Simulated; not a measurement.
Method: DFT PBE, scalar-relativistic, plane waves, PAW. Settings: cutoff 420 eV, Γ-centred meshes no coarser than 0.19 Å⁻¹ for metals and 0.3 Å⁻¹ for insulators (2π included), Gaussian smearing.

These are static lattice energies at zero pressure. Larger cells and other orderings weren't all tried, so the list isn't exhaustive. The k mesh leaves about 4 meV/atom of noise in metals. No run is spin-polarised.

4 distinct structures were compared, and only named types are asked about.

Question: Which is lower for Ti₂Pd, the MoSi2 (C11b) or the Cu2Sb structure, and by how much?

Answer: The MoSi2 (C11b) structure, by 199 meV/atom. It takes 16.2 Å³/atom against 17.1.

Run times: 8 of the runs behind this (PBE cell relaxation) took 4.3 s to 2 min of wall time each (median 61 s), on 1 to 2 threads of various AMD EPYC, Arm Neoverse and Intel Xeon processors (where recorded). Some shared hosts; development build.
